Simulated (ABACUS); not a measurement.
# NiI2 (R-3m) in ABACUS: reference runs

How does NiI2 come out in PBE? The cell is run as given.

All numbers are computed with ABACUS 3.10.1; they aren't measurements. Logs are shortened: lines on timing, memory, paths and dates and some standing lists are left out, and cuts for length are marked.

### 1 Starting point

Symmetry: R-3m, No. 166, trigonal system. Conventional cell: a = 3.892 Å, b = 3.892 Å, c = 19.634 Å, α = 90.00°, β = 90.00°, γ = 120.00°. I (site symmetry 3m) is surrounded by 3 Ni at 2.78 Å. Around Ni (site symmetry -3m) lie 6 I at 2.78 Å.

### 2 Single point, PBE, collinear spin, ferromagnetic start

INPUT

```
INPUT_PARAMETERS
suffix              NiI2
calculation         scf
basis_type          pw
pseudo_dir          ./
symmetry            1
dft_functional      pbe
ecutwfc             98
pseudo_rcut         10
nspin               2
nbands              21
ks_solver           dav
smearing_method     fd
smearing_sigma      0.00367493
scf_thr             1e-08
scf_nmax            100
mixing_type         broyden
mixing_beta         0.4
cal_force           1
cal_stress          1
out_chg             1
out_pot             2
out_elf             1
```

STRU

```
ATOMIC_SPECIES
I 126.9045 I.upf
Ni 58.6934 Ni.upf

LATTICE_CONSTANT
1.8897261246

LATTICE_VECTORS
1.9460000000 1.1235236238 6.5446666667
-1.9460000000 1.1235236238 6.5446666667
0.0000000000 -2.2470472477 6.5446666667

ATOMIC_POSITIONS
Direct

I
0.0
2
0.7500000000 0.7500000000 0.7500000000 1 1 1 mag 0
0.2500000000 0.2500000000 0.2500000000 1 1 1 mag 0

Ni
0.0
1
0.0000000000 0.0000000000 0.0000000000 1 1 1 mag 1
```

KPT

```
K_POINTS
0
Gamma
8 8 8 0 0 0
```

Potentials or basis: PseudoDojo NC SR 0.4.1 PBE standard, plane waves.

Started as:

```console
OMP_NUM_THREADS=1 mpirun -np 4 abacus > log
```

running log:

```text
ABACUS v3.10.1

               Atomic-orbital Based Ab-initio Computation at UStc

 ------------------------------------------------------------------------------------

 READING GENERAL INFORMATION
                           global_out_dir = OUT.NiI2/
                           global_in_card = INPUT
                               pseudo_dir = ./
[... 8 lines left out ...]

 READING ATOM TYPE 1
                               atom label = I
                      L=0, number of zeta = 1
                      L=1, number of zeta = 1
                      L=2, number of zeta = 1
             number of atom for this type = 2
               magnetization of element 1 = 0

 READING ATOM TYPE 2
                               atom label = Ni
                      L=0, number of zeta = 1
                      L=1, number of zeta = 1
                      L=2, number of zeta = 1
             number of atom for this type = 1
               magnetization of element 2 = 1

                        TOTAL ATOM NUMBER = 3
DIRECT COORDINATES
    atom                   x                   y                   z     mag                  vx                  vy                  vz
taud_I1            0.7500000000        0.7500000000        0.7500000000  0.0000        0.0000000000        0.0000000000        0.0000000000
taud_I2            0.2500000000        0.2500000000        0.2500000000  0.0000        0.0000000000        0.0000000000        0.0000000000
taud_Ni1            0.0000000000        0.0000000000        0.0000000000  1.0000        0.0000000000        0.0000000000        0.0000000000

                          Volume (Bohr^3) = 579.376
                             Volume (A^3) = 85.8545

 Lattice vectors: (Cartesian coordinate: in unit of a_0)
               +1.946            +1.12352            +6.54467
               -1.946            +1.12352            +6.54467
                   +0            -2.24705            +6.54467
 Reciprocal vectors: (Cartesian coordinate: in unit of 2 pi/a_0)
            +0.256937           +0.148343          +0.0509321
            -0.256937           +0.148343          +0.0509321
                   +0           -0.296686          +0.0509321
 The esolver type has been set to : ksdft_pw

                PAO radial cut off (Bohr) = 10

 Read in pseudopotential file is I.upf
                     pseudopotential type = NC
          exchange-correlation functional = PBE
                 nonlocal core correction = 1
                        valence electrons = 7
                                     lmax = 2
                           number of zeta = 2
                     number of projectors = 6
                           L of projector = 0
[... 5 lines left out ...]
                PAO radial cut off (Bohr) = 10

 Read in pseudopotential file is Ni.upf
                     pseudopotential type = NC
          exchange-correlation functional = PBE
                 nonlocal core correction = 1
                        valence electrons = 18
                                     lmax = 2
                           number of zeta = 4
[... 5 lines left out ...]
                           L of projector = 2
                           L of projector = 2
     initial pseudo atomic orbital number = 18
 The readin total magnetization is 1

 SETUP THE ELECTRONS NUMBER
             electron number of element I = 7
       total electron number of element I = 14
            electron number of element Ni = 18
      total electron number of element Ni = 18
            AUTOSET number of electrons:  = 32
                           occupied bands = 16
                                   NBANDS = 21
                                   NLOCAL = 27

%%%%%%%%%%%%%%%%%%%%%%%%%%%%%%%%%%%%%%%%%%%%%%%%%%%%%%%%%%%%%%%%%%%%%%%%%%%%%%%%%%%%%%%%%%%%%%%%%%%%%%%%%%
 Warning: the number of valence electrons in pseudopotential > 10 for Ni: [Ar] 3d8 4s2
 Pseudopotentials with additional electrons can yield (more) accurate outcomes, but may be less efficient.
 If you're confident that your chosen pseudopotential is appropriate, you can safely ignore this warning.
%%%%%%%%%%%%%%%%%%%%%%%%%%%%%%%%%%%%%%%%%%%%%%%%%%%%%%%%%%%%%%%%%%%%%%%%%%%%%%%%%%%%%%%%%%%%%%%%%%%%%%%%%%

 SETUP THE PLANE WAVE BASIS
 energy cutoff for charge/potential (unit:Ry) = 392
            fft grid for charge/potential = [ 90, 90, 90 ]
                        fft grid division = [ 1, 1, 1 ]
        big fft grid for charge/potential = [ 90, 90, 90 ]
                                     nbxx = 186300
                                     nrxx = 186300

 SETUP PLANE WAVES FOR CHARGE/POTENTIAL
                    number of plane waves = 75827
                         number of sticks = 2885

 PARALLEL PW FOR CHARGE/POTENTIAL
     PROC   COLUMNS(POT)             PW
        1            721          18957
        2            722          18957
        3            721          18957
        4            721          18956
 --------------- sum -------------------
        4           2885          75827
                            number of |g| = 5097
                                  max |g| = 35.4533
                                  min |g| = 0.0906164

----------- Double Check Mixing Parameters Begin ------------
mixing_type: broyden
mixing_beta: 0.4
mixing_gg0: 1
mixing_gg0_min: 0.1
mixing_beta_mag: 1.6
mixing_gg0_mag: 0
mixing_ndim: 8
----------- Double Check Mixing Parameters End ------------

 LATTICE VECTORS: (CARTESIAN COORDINATE: IN UNIT OF A0)
               +1.946            +1.12352            +6.54467
               -1.946            +1.12352            +6.54467
                   +0            -2.24705            +6.54467
                       right hand lattice = 1
                                   NORM_A = 6.91967
                                   NORM_B = 6.91967
                                   NORM_C = 6.91967
                           ALPHA (DEGREE) = 32.6669
                           BETA  (DEGREE) = 32.6669
                           GAMMA (DEGREE) = 32.6669

 The lattice vectors have been changed (STRU_SIMPLE.cif)

(for optimal symmetric configuration:)
                             BRAVAIS TYPE = 7
                     BRAVAIS LATTICE NAME = 07. Rhombohedral (Trigonal) cell
                                    ibrav = 7
                                    IBRAV = 7
                                  BRAVAIS = TRIGONAL (RHOMBOEDRIC) CELL
                       LATTICE CONSTANT A = 6.91967
                               COS(ALPHA) = 0.841823
Original cell was already a primitive cell.
                        ROTATION MATRICES = 12
              PURE POINT GROUP OPERATIONS = 12
                   SPACE GROUP OPERATIONS = 12
                                       C2 = 3
                                       C3 = 2
                                       C4 = 0
                                       C6 = 0
                                       S1 = 3
                                       S3 = 0
                                       S4 = 0
                                       S6 = 2
                              POINT GROUP = D_3d
                                       C2 = 3
                                       C3 = 2
                                       C4 = 0
                                       C6 = 0
                                       S1 = 3
                                       S3 = 0
                                       S4 = 0
                                       S6 = 2
               POINT GROUP IN SPACE GROUP = D_3d

 SETUP K-POINTS
                                    nspin = 2
                   Input type of k points = Monkhorst-Pack(Gamma)
                                   nkstot = 512
                       right hand lattice = 1
(for reciprocal lattice: )
                             BRAVAIS TYPE = 7
                     BRAVAIS LATTICE NAME = 07. Rhombohedral (Trigonal) cell
                                    ibrav = 7
                       right hand lattice = 1
(for k-lattice: )
                             BRAVAIS TYPE = 7
                     BRAVAIS LATTICE NAME = 07. Rhombohedral (Trigonal) cell
                                    ibrav = 7
                       right hand lattice = 1
                        ROTATION MATRICES = 12
                               nkstot_ibz = 65
K-POINTS REDUCTION ACCORDING TO SYMMETRY
     IBZ    DIRECT_X    DIRECT_Y    DIRECT_Z  WEIGHT  ibz2bz
       1  0.00000000  0.00000000  0.00000000  0.0020       0
       2  0.12500000  0.00000000  0.00000000  0.0117       1
       3  0.25000000  0.00000000  0.00000000  0.0117       2
       4  0.37500000  0.00000000  0.00000000  0.0117       3
       5  0.50000000  0.00000000  0.00000000  0.0059       4
       6  0.12500000  0.12500000  0.00000000  0.0117       9
[... 22 lines left out ...]
      29  0.25000000  0.25000000  0.12500000  0.0117      82
      30  0.37500000  0.25000000  0.12500000  0.0234      83
[... 35 further k points ...]

                               nkstot now = 65
[... K-POINTS DIRECT COORDINATES: 65 rows ...]

           k-point number in this process = 65
       minimum distributed K point number = 65
[... stars of the k points ...]
                             nks(nspin=2) = 130
                          nkstot(nspin=2) = 130

[... K-POINTS CARTESIAN COORDINATES: 130 rows ...]

[... K-POINTS DIRECT COORDINATES: 130 rows ...]

 SETUP PLANE WAVES FOR WAVE FUNCTIONS
     energy cutoff for wavefunc (unit:Ry) = 98
              fft grid for wave functions = [ 90, 90, 90 ]
                    number of plane waves = 12091
                         number of sticks = 847

 PARALLEL PW FOR WAVE FUNCTIONS
     PROC   COLUMNS(POT)             PW
        1            211           3022
        2            212           3023
        3            212           3023
        4            212           3023
 --------------- sum -------------------
        4            847          12091

 SETUP NONLOCAL PSEUDOPOTENTIALS IN PLANE WAVE BASIS
 I non-local projectors:
 projector 1 L=0
 projector 2 L=0
 projector 3 L=1
 projector 4 L=1
 projector 5 L=2
 projector 6 L=2
 Ni non-local projectors:
 projector 1 L=0
 projector 2 L=0
 projector 3 L=1
 projector 4 L=1
 projector 5 L=2
 projector 6 L=2
      TOTAL NUMBER OF NONLOCAL PROJECTORS = 54

 Init Non-Local PseudoPotential table :
 Init Non-Local-Pseudopotential done.

                                     npwx = 2389

 Make real space PAO into reciprocal space.
       max mesh points in Pseudopotential = 1001
     dq(describe PAO in reciprocal space) = 0.01
                                    max q = 1192

 number of pseudo atomic orbitals for I is 2
WARNING: norm of atomic wavefunction # 2 of atomic type I is 0.999992, renormalized

 number of pseudo atomic orbitals for Ni is 4
WARNING: norm of atomic wavefunction # 4 of atomic type Ni is 0.999945, renormalized

 -------------------------------------------
 SELF-CONSISTENT
 -------------------------------------------
                                 init_chg = atomic

 PW ALGORITHM --------------- ION=   1  ELEC=   1--------------------------------
          total magnetism (Bohr mag/cell) = 0.350566
       absolute magnetism (Bohr mag/cell) = 0.364337
                        nelec for spin up = 16.1753
                      nelec for spin down = 15.8247
[... 225 lines left out ...]
 Density error is 6.46075555199e-09
                          Error Threshold = 1.00264317021e-10
----------------------------------------------------------
     Energy           Rydberg                 eV
----------------------------------------------------------
 E_KohnSham     -387.3472462264      -5270.1296532886
 E_KS(sigma->0) -387.3470740975      -5270.1273113545
 E_Harris       -387.3484606930      -5270.1461769545
 E_band         -34.9319806415       -475.2739791506
 E_one_elec     -349.4597057533      -4754.6432196476
 E_Hartree      185.8523757965       2528.6512976691
 E_xc           -58.7595058230       -799.4640908574
 E_Ewald        -164.9800661888      -2244.6689565846
 E_entropy(-TS) -0.0003442578        -0.0046838681
 E_descf        0.0000000000         0.0000000000
 E_exx          0.0000000000         0.0000000000
 E_Fermi        0.4890906976         6.6544203264
----------------------------------------------------------

 charge density convergence is achieved
 final etot is -5270.1296533 eV
 EFERMI = 6.6544203264 eV
The vacuum level is 3.7475405417 eV

 STATE ENERGY(eV) AND OCCUPATIONS    NSPIN == 2
SPIN UP :
 1/65 kpoint (Cartesian) = 0.0000 0.0000 0.0000 (2367 pws)
       1       -95.9745     0.00195312
       2       -56.3231     0.00195312
       3       -56.2806     0.00195312
       4       -56.2806     0.00195312
       5       -6.85361     0.00195312
       6       -5.85484     0.00195312
[... 128 lines left out ...]
      20        12.7248    2.19872e-55
      21        13.6564    1.78096e-63

[... levels at 124 further k points ...]

------------------------------------------------------------------------------------------
 TOTAL-FORCE (eV/Angstrom)
------------------------------------------------------------------------------------------
                        I1         0.0000000000         0.0000000000        -0.8013955549
                        I2         0.0000000000         0.0000000000         0.8013955549
                       Ni1         0.0000000000         0.0000000000         0.0000000000
------------------------------------------------------------------------------------------

----------------------------------------------------------------
 TOTAL-STRESS (KBAR)
----------------------------------------------------------------
         6.2857358368         0.0000000000        -0.0000000000
        -0.0000000000         6.2857358369         0.0000000000
        -0.0000000000         0.0000000000       -18.6750813920
----------------------------------------------------------------
 TOTAL-PRESSURE: -2.034537 KBAR

 --------------------------------------------
 !FINAL_ETOT_IS -5270.1296532886099158 eV
 --------------------------------------------
```

Wall time 12 min (4 MPI ranks of Intel Xeon 6975P-C (Granite Rapids), shared host); peak memory 0.96 GiB.

Results:

* Free energy: -5270.1297 eV
* Pressure: -0.2 GPa
* Largest force: 0.801 eV/Å
* Band gap on the k mesh: none (metal or under the smearing width)
* Net moment: -1.96 μB per cell
* Absolute moment: 2.04 μB per cell

Forces on the atoms (eV/Å):
```
I    0.000  0.000 -0.801
I    0.000  0.000  0.801
Ni   0.000  0.000  0.000
```

Stress tensor (GPa, compression positive):
```
 0.63  0.00  0.00
 0.00  0.63  0.00
 0.00  0.00 -1.87
```

Levels at points of the mesh, in eV from the Fermi level:
Spin up:
| k point | band 13 | band 14 | band 15 | band 16 | band 17 | band 18 |
| --- | --- | --- | --- | --- | --- | --- |
| (0.00, 0.00, 0.00) | -0.63 | -0.44 | -0.44 | 0.87 | 0.87 | 3.64 |
| (0.50, 0.00, 0.00) | -1.37 | -1.07 | -1.06 | 0.40 | 0.55 | 3.52 |
| (0.50, 0.50, 0.00) | -1.40 | -1.07 | -1.06 | 0.86 | 0.96 | 2.31 |
| (0.50, 0.50, 0.50) | -1.18 | -0.65 | -0.65 | 1.01 | 1.01 | 4.92 |
Spin down:
```
           k point  band 13  band 14  band 15  band 16  band 17  band 18  band 19  band 20  band 21
(0.00, 0.00, 0.00)    -0.86    -0.68    -0.68    -0.16    -0.16     3.47     4.49     6.40     6.40
(0.50, 0.00, 0.00)    -2.02    -1.99    -1.84    -1.17    -0.66     3.26     4.60     6.53     6.68
(0.50, 0.50, 0.00)    -2.29    -1.98    -1.87    -0.26    -0.25     2.09     4.41     5.11     6.31
(0.50, 0.50, 0.50)    -1.90    -0.89    -0.89     0.02     0.02     4.82     4.88     6.73     6.73
```

Caveat: semilocal functionals often make such compounds metallic where correlation or magnetic order opens a gap, which also shifts bond lengths.
